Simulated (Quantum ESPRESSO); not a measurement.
# KNbO3 (Pm-3m) in Quantum ESPRESSO: further runs, part 3 of 5

Quantum ESPRESSO 7.5.

### 4 Berry-phase polarisation, RPBE (atoms moved at random, drawn with an rms of 0.05 Å)

Contents of pw.in:

```
&CONTROL
  calculation = 'scf'
  prefix = 'pwscf'
  outdir = './tmp'
  pseudo_dir = './pseudo'
  tprnfor = .true.
  tstress = .true.
  disk_io = 'low'
/
&SYSTEM
  ibrav = 0
  nat = 5
  ntyp = 3
  ecutwfc = 84
  nbnd = 28
  input_dft = 'rpbe'
  occupations = 'smearing'
  smearing = 'fd'
  degauss = 0.00367493
/
&ELECTRONS
  conv_thr = 1d-09
  electron_maxstep = 120
  mixing_beta = 0.5
/
ATOMIC_SPECIES
Nb    92.9064 Nb.upf
K     39.0983 K.upf
O     15.9990 O.upf
CELL_PARAMETERS bohr
   7.6140519603    0.0000000000    0.0000000000
   0.0000000000    7.6140519603    0.0000000000
   0.0000000000    0.0000000000    7.6140519603
ATOMIC_POSITIONS bohr
Nb     3.8829609203    3.7625979869    3.8882146162
K     -0.0466665245    0.1097565590    0.0127839932
O      3.7936176346    3.7291951410    0.0540597689
O      3.7578392045    0.0507324282    3.7514662430
O      0.0491182492    3.7441110688    3.7988865586
K_POINTS automatic
4 4 4 0 0 0
```

Contents of scf2.in:

```
&CONTROL
  calculation = 'scf'
  prefix = 'pwscf'
  outdir = './tmp'
  pseudo_dir = './pseudo'
  tprnfor = .true.
  tstress = .true.
  disk_io = 'low'
/
&SYSTEM
  ibrav = 0
  nat = 5
  ntyp = 3
  ecutwfc = 84
  nbnd = 28
  input_dft = 'rpbe'
  occupations = 'fixed'
/
&ELECTRONS
  conv_thr = 1d-11
  electron_maxstep = 120
  mixing_beta = 0.5
  startingpot = 'file'
  startingwfc = 'file'
/
ATOMIC_SPECIES
Nb    92.9064 Nb.upf
K     39.0983 K.upf
O     15.9990 O.upf
CELL_PARAMETERS bohr
   7.6140519603    0.0000000000    0.0000000000
   0.0000000000    7.6140519603    0.0000000000
   0.0000000000    0.0000000000    7.6140519603
ATOMIC_POSITIONS bohr
Nb     3.8829609203    3.7625979869    3.8882146162
K     -0.0466665245    0.1097565590    0.0127839932
O      3.7936176346    3.7291951410    0.0540597689
O      3.7578392045    0.0507324282    3.7514662430
O      0.0491182492    3.7441110688    3.7988865586
K_POINTS automatic
4 4 4 0 0 0
```

Contents of berry1.in:

```
&CONTROL
  calculation = 'nscf'
  prefix = 'pwscf'
  outdir = './tmp'
  pseudo_dir = './pseudo'
  disk_io = 'low'
  lberry = .true.
  gdir = 1
  nppstr = 8
/
&SYSTEM
  ibrav = 0
  nat = 5
  ntyp = 3
  ecutwfc = 84
  input_dft = 'rpbe'
  occupations = 'fixed'
/
&ELECTRONS
  conv_thr = 1d-10
  electron_maxstep = 120
  mixing_beta = 0.5
/
ATOMIC_SPECIES
Nb    92.9064 Nb.upf
K     39.0983 K.upf
O     15.9990 O.upf
CELL_PARAMETERS bohr
   7.6140519603    0.0000000000    0.0000000000
   0.0000000000    7.6140519603    0.0000000000
   0.0000000000    0.0000000000    7.6140519603
ATOMIC_POSITIONS bohr
Nb     3.8829609203    3.7625979869    3.8882146162
K     -0.0466665245    0.1097565590    0.0127839932
O      3.7936176346    3.7291951410    0.0540597689
O      3.7578392045    0.0507324282    3.7514662430
O      0.0491182492    3.7441110688    3.7988865586
K_POINTS automatic
8 4 4 0 0 0
```

Contents of berry2.in:

```
&CONTROL
  calculation = 'nscf'
  prefix = 'pwscf'
  outdir = './tmp'
  pseudo_dir = './pseudo'
  disk_io = 'low'
  lberry = .true.
  gdir = 2
  nppstr = 8
/
&SYSTEM
  ibrav = 0
  nat = 5
  ntyp = 3
  ecutwfc = 84
  input_dft = 'rpbe'
  occupations = 'fixed'
/
&ELECTRONS
  conv_thr = 1d-10
  electron_maxstep = 120
  mixing_beta = 0.5
/
ATOMIC_SPECIES
Nb    92.9064 Nb.upf
K     39.0983 K.upf
O     15.9990 O.upf
CELL_PARAMETERS bohr
   7.6140519603    0.0000000000    0.0000000000
   0.0000000000    7.6140519603    0.0000000000
   0.0000000000    0.0000000000    7.6140519603
ATOMIC_POSITIONS bohr
Nb     3.8829609203    3.7625979869    3.8882146162
K     -0.0466665245    0.1097565590    0.0127839932
O      3.7936176346    3.7291951410    0.0540597689
O      3.7578392045    0.0507324282    3.7514662430
O      0.0491182492    3.7441110688    3.7988865586
K_POINTS automatic
4 8 4 0 0 0
```

Contents of berry3.in:

```
&CONTROL
  calculation = 'nscf'
  prefix = 'pwscf'
  outdir = './tmp'
  pseudo_dir = './pseudo'
  disk_io = 'low'
  lberry = .true.
  gdir = 3
  nppstr = 8
/
&SYSTEM
  ibrav = 0
  nat = 5
  ntyp = 3
  ecutwfc = 84
  input_dft = 'rpbe'
  occupations = 'fixed'
/
&ELECTRONS
  conv_thr = 1d-10
  electron_maxstep = 120
  mixing_beta = 0.5
/
ATOMIC_SPECIES
Nb    92.9064 Nb.upf
K     39.0983 K.upf
O     15.9990 O.upf
CELL_PARAMETERS bohr
   7.6140519603    0.0000000000    0.0000000000
   0.0000000000    7.6140519603    0.0000000000
   0.0000000000    0.0000000000    7.6140519603
ATOMIC_POSITIONS bohr
Nb     3.8829609203    3.7625979869    3.8882146162
K     -0.0466665245    0.1097565590    0.0127839932
O      3.7936176346    3.7291951410    0.0540597689
O      3.7578392045    0.0507324282    3.7514662430
O      0.0491182492    3.7441110688    3.7988865586
K_POINTS automatic
4 4 8 0 0 0
```

Potentials or basis: PseudoDojo 0.5 SR PBE standard.

Launch:

```
OMP_NUM_THREADS=1 pw.x -in pw.in > pw.out
OMP_NUM_THREADS=1 pw.x -in scf2.in > scf2.out
OMP_NUM_THREADS=1 pw.x -in berry1.in > berry1.out
OMP_NUM_THREADS=1 pw.x -in berry2.in > berry2.out
OMP_NUM_THREADS=1 pw.x -in berry3.in > berry3.out
```

pw.out:

```text
This program is part of the open-source Quantum ESPRESSO suite
     for quantum simulation of materials; please cite
         "P. Giannozzi et al., J. Phys.:Condens. Matter 21 395502 (2009);
         "P. Giannozzi et al., J. Phys.:Condens. Matter 29 465901 (2017);
         "P. Giannozzi et al., J. Chem. Phys. 152 154105 (2020);
     in publications or presentations arising from this work. More details at

     IMPORTANT: XC functional enforced from input :
     Exchange-correlation= RPBE
                           (   1   4  44   4   0   0   0)
     Any further DFT definition will be discarded
     Please, verify this is what you really want

     G-vector sticks info
     --------------------
     sticks:   dense  smooth     PW     G-vecs:    dense   smooth      PW
     Sum        1565    1565    437                45961    45961    7123

     Using Slab Decomposition

     bravais-lattice index     =            0
     lattice parameter (alat)  =       7.6141  a.u.
     unit-cell volume          =     441.4154 (a.u.)^3
     number of atoms/cell      =            5
     number of atomic types    =            3
     number of electrons       =        40.00
     number of Kohn-Sham states=           28
     kinetic-energy cutoff     =      84.0000  Ry
     charge density cutoff     =     336.0000  Ry
     scf convergence threshold =      1.0E-09
     mixing beta               =       0.5000
     number of iterations used =            8  plain     mixing
     Exchange-correlation= RPBE
                           (   1   4  44   4   0   0   0)

     celldm(1)=   7.614052  celldm(2)=   0.000000  celldm(3)=   0.000000
     celldm(4)=   0.000000  celldm(5)=   0.000000  celldm(6)=   0.000000

     crystal axes: (cart. coord. in units of alat)
               a(1) = (   1.000000   0.000000   0.000000 )
               a(2) = (   0.000000   1.000000   0.000000 )
               a(3) = (   0.000000   0.000000   1.000000 )

     reciprocal axes: (cart. coord. in units 2 pi/alat)
               b(1) = (  1.000000  0.000000  0.000000 )
               b(2) = (  0.000000  1.000000  0.000000 )
               b(3) = (  0.000000  0.000000  1.000000 )

     PseudoPot. # 1 for Nb read from file:
     Nb.upf
     Pseudo is Norm-conserving + core correction, Zval = 13.0
     Generated using ONCVPSP code by D. R. Hamann
     Using radial grid of 1680 points,  6 beta functions with:
                l(1) =   0
                l(2) =   0
                l(3) =   1
                l(4) =   1
                l(5) =   2
                l(6) =   2

     PseudoPot. # 2 for K  read from file:
     K.upf
     Pseudo is Norm-conserving + core correction, Zval =  9.0
     Generated using ONCVPSP code by D. R. Hamann
     Using radial grid of 2222 points,  6 beta functions with:
                l(1) =   0
                l(2) =   0
                l(3) =   1
                l(4) =   1
                l(5) =   2
                l(6) =   2

     PseudoPot. # 3 for O  read from file:
     O.upf
     Pseudo is Norm-conserving + core correction, Zval =  6.0
     Generated using ONCVPSP code by D. R. Hamann
     Using radial grid of  936 points,  5 beta functions with:
                l(1) =   0
                l(2) =   0
                l(3) =   1
                l(4) =   1
                l(5) =   2

     atomic species   valence    mass     pseudopotential
     Nb               13.00    92.90640     Nb( 1.00)
     K                 9.00    39.09830     K ( 1.00)
     O                 6.00    15.99900     O ( 1.00)

     No symmetry found

   Cartesian axes

     site n.     atom                  positions (alat units)
         1        Nb     tau(   1) = (   0.5099730   0.4941650   0.5106630  )
         2        K      tau(   2) = (  -0.0061290   0.0144150   0.0016790  )
         3        O      tau(   3) = (   0.4982390   0.4897780   0.0071000  )
         4        O      tau(   4) = (   0.4935400   0.0066630   0.4927030  )
         5        O      tau(   5) = (   0.0064510   0.4917370   0.4989310  )

     number of k points=    36  Fermi-Dirac smearing, width (Ry)=  0.0037
                       cart. coord. in units 2pi/alat
        k(    1) = (   0.0000000   0.0000000   0.0000000), wk =   0.0312500
        k(    2) = (   0.0000000   0.0000000   0.2500000), wk =   0.0625000
        k(    3) = (   0.0000000   0.0000000  -0.5000000), wk =   0.0312500
        k(    4) = (   0.0000000   0.2500000   0.2500000), wk =   0.0625000
        k(    5) = (   0.0000000   0.2500000  -0.5000000), wk =   0.0625000
        k(    6) = (   0.0000000  -0.5000000  -0.5000000), wk =   0.0312500
[... 28 lines left out ...]
        k(   35) = (  -0.5000000   0.2500000   0.5000000), wk =   0.0625000
        k(   36) = (  -0.5000000   0.5000000   0.2500000), wk =   0.0625000

     Dense  grid:    45961 G-vectors     FFT dimensions: (  45,  45,  45)

     Initial potential from superposition of free atoms

     starting charge      39.9784, renormalised to      40.0000
     Starting wfcs are   27 randomized atomic wfcs +    1 random wfcs

     Self-consistent Calculation

     iteration #  1     ecut=    84.00 Ry     beta= 0.50
     Davidson diagonalization with overlap
     ethr =  1.00E-02,  avg # of iterations =  6.8

     total energy              =    -283.56818583 Ry
     estimated scf accuracy    <       2.56754635 Ry

     iteration #  2     ecut=    84.00 Ry     beta= 0.50
     Davidson diagonalization with overlap
     ethr =  6.42E-03,  avg # of iterations =  2.1

     total energy              =    -283.87011003 Ry
     estimated scf accuracy    <       2.93204316 Ry

     iteration #  3     ecut=    84.00 Ry     beta= 0.50
     Davidson diagonalization with overlap
     ethr =  6.42E-03,  avg # of iterations =  1.6
[... 57 lines left out ...]
     total energy              =    -284.52393134 Ry
     estimated scf accuracy    <          6.9E-09 Ry

     iteration # 12     ecut=    84.00 Ry     beta= 0.50
     Davidson diagonalization with overlap
     ethr =  1.72E-11,  avg # of iterations =  3.0

     total energy              =    -284.52393134 Ry
     estimated scf accuracy    <          3.7E-09 Ry

     iteration # 13     ecut=    84.00 Ry     beta= 0.50
     Davidson diagonalization with overlap
     ethr =  9.18E-12,  avg # of iterations =  2.0

     End of self-consistent calculation

          k = 0.0000 0.0000 0.0000 (  5743 PWs)   bands (ev):

   -46.7422 -22.7856 -22.7736 -22.7727 -19.0917  -8.6978  -8.2638  -8.2594
    -2.6004  -2.5980  -2.5934   6.0783   6.1175   6.1229   7.2985   7.3218
     7.3345   7.6285   7.6634   7.6946   9.9484   9.9751  10.0547  13.5355
    13.5540  15.2720  16.6903  16.6972

          k = 0.0000 0.0000 0.2500 (  5714 PWs)   bands (ev):

   -46.7412 -22.8346 -22.7833 -22.7711 -19.0800  -8.6403  -8.2530  -7.8934
    -2.5833  -2.5800  -2.5360   4.7490   5.9723   6.0170   6.6127   6.6513
     6.7956   7.1441   7.5289   7.5465  10.0446  11.2803  11.3038  13.5561
    15.1812  16.4388  17.3248  17.4425

          k = 0.0000 0.0000-0.5000 (  5750 PWs)   bands (ev):

   -46.7402 -22.8943 -22.7813 -22.7691 -19.0685  -8.6621  -8.2426  -7.3821
    -2.5678  -2.5643  -2.4741   3.3404   5.7562   5.8408   6.2595   6.2912
     6.3915   6.9616   7.4783   7.4964  10.0973  12.4106  12.4210  13.5618
    16.1852  17.5595  18.0091  19.0120
[... 31 lines left out ...]
   -46.7382 -22.8883 -22.8386 -22.8266 -19.0583  -8.0657  -7.8338  -7.4043
    -2.6896  -2.6200  -2.5558   3.3066   4.5639   4.6416   5.0313   5.0619
     5.6115   7.5938   7.7280   7.9344  12.0294  12.8108  12.8796  16.3564
    17.5669  18.2006  18.5407  18.6374

          k = 0.2500-0.5000-0.5000 (  5736 PWs)   bands (ev):

   -46.7372 -22.8967 -22.8851 -22.8247 -19.0528  -7.9145  -7.4198  -7.3997
    -2.7097  -2.7009  -2.6557   3.1375   3.5497   4.3289   4.8833   4.9827
     5.1194   7.8308   7.8332   8.3344  12.8681  12.8859  13.4653  16.8493
    17.9335  18.2700  18.3715  18.9164

          k =-0.5000-0.5000-0.5000 (  5832 PWs)   bands (ev):

   -46.7362 -22.8945 -22.8834 -22.8822 -19.0464  -7.3847  -7.3662  -7.3619
    -2.8099  -2.8053  -2.8025   3.1384   3.1448   3.9373   4.5838   4.5987
     4.6079   8.3466   8.3507   8.3517  13.4847  13.5256  13.5341  17.3491
    17.3613  17.4087  18.8812  19.3084

          k = 0.2500 0.0000 0.0000 (  5714 PWs)   bands (ev):

   -46.7412 -22.8346 -22.7834 -22.7710 -19.0800  -8.6407  -8.2517  -7.8943
    -2.5843  -2.5808  -2.5340   4.7499   5.9754   6.0148   6.6078   6.6489
     6.8003   7.1412   7.5250   7.5489  10.0547  11.2799  11.3005  13.5574
    15.1789  16.4366  17.3195  17.4407

          k = 0.0000 0.2500 0.0000 (  5714 PWs)   bands (ev):

   -46.7412 -22.8461 -22.7716 -22.7709 -19.0801  -8.6379  -8.2495  -7.9045
    -2.5846  -2.5823  -2.5335   4.7289   6.0313   6.0344   6.6386   6.6536
     6.7804   7.1296   7.5275   7.5632  10.0268  11.2433  11.2802  13.5422
    15.1969  16.4163  17.3332  17.4505
[... 157 lines left out ...]
   -46.7372 -22.8857 -22.8852 -22.8361 -19.0527  -7.9244  -7.4036  -7.3990
    -2.7008  -2.6980  -2.6672   3.1311   3.5332   4.3398   4.7779   4.9705
     5.2280   7.8242   7.8343   8.3332  12.8662  12.8932  13.4835  16.8394
    18.0165  18.2709  18.3258  18.9473

          k =-0.5000 0.5000 0.2500 (  5736 PWs)   bands (ev):

   -46.7372 -22.8967 -22.8852 -22.8247 -19.0527  -7.9143  -7.4192  -7.4006
    -2.7089  -2.6980  -2.6590   3.1356   3.5505   4.3266   4.8765   4.9868
     5.1250   7.8315   7.8350   8.3319  12.8650  12.8852  13.4708  16.8459
    17.9533  18.2596  18.3718  18.9140

     the Fermi energy is     9.1777 ev

!    total energy              =    -284.52393134 Ry
     estimated scf accuracy    <          3.4E-11 Ry
     smearing contrib. (-TS)   =      -0.00000000 Ry
     internal energy E=F+TS    =    -284.52393134 Ry

     The total energy is F=E-TS. E is the sum of the following terms:
     one-electron contribution =     -73.45837715 Ry
     hartree contribution      =      58.36571575 Ry
     xc contribution           =     -64.28930074 Ry
     ewald contribution        =    -205.14196920 Ry

     convergence has been achieved in  13 iterations

     Forces acting on atoms (cartesian axes, Ry/au):

     atom    1 type  1   force =     0.00266990   -0.00522062    0.00525344
     atom    2 type  2   force =     0.00703366   -0.01138522    0.00259667
     atom    3 type  3   force =     0.00519475    0.01531091   -0.02327836
     atom    4 type  3   force =     0.00786303   -0.01289830    0.00942934
     atom    5 type  3   force =    -0.02276134    0.01419323    0.00599892

     Total force =     0.046084     Total SCF correction =     0.000004

     Computing stress (Cartesian axis) and pressure

          total   stress  (Ry/bohr**3)                   (kbar)     P=       31.93
   0.00021322  -0.00001262   0.00000553           31.37       -1.86        0.81
  -0.00001262   0.00022336  -0.00000789           -1.86       32.86       -1.16
   0.00000553  -0.00000789   0.00021467            0.81       -1.16       31.58

=------------------------------------------------------------------------------=
   JOB DONE.
=------------------------------------------------------------------------------=
```

Wall time 6.7 min (1 thread of Arm Neoverse V1, shared host); peak memory 0.16 GiB.

Results:

```
Free energy            : -3871.1453 eV
Pressure               : 3.2 GPa
Largest force          : 0.729 eV/Å
Band gap on the k mesh : 1.60 eV, indirect (least direct gap 2.25 eV)
```

Forces in eV/Å, atoms in the order of the input:
```
Nb   0.069 -0.134  0.135
K    0.181 -0.293  0.067
O    0.134  0.394 -0.599
O    0.202 -0.332  0.242
O   -0.585  0.365  0.154
```

Berry-phase polarisation along the lattice vectors (C/m²): -0.436, 0.437, -0.429; quanta: 0.987, 0.987, 0.987

Berry phases in units of 2π:
| direction | ionic | electronic | their sum is defined modulo |
| --- | --- | --- | --- |
| a1 | -0.436 | -0.005 | 1 |
| a2 | 0.483 | -0.040 | 1 |
| a3 | -0.354 | -0.081 | 1 |

Caveat: the potentials were made for another functional, which shifts forces and pressure.

(Part 3 of 5 ends here.)
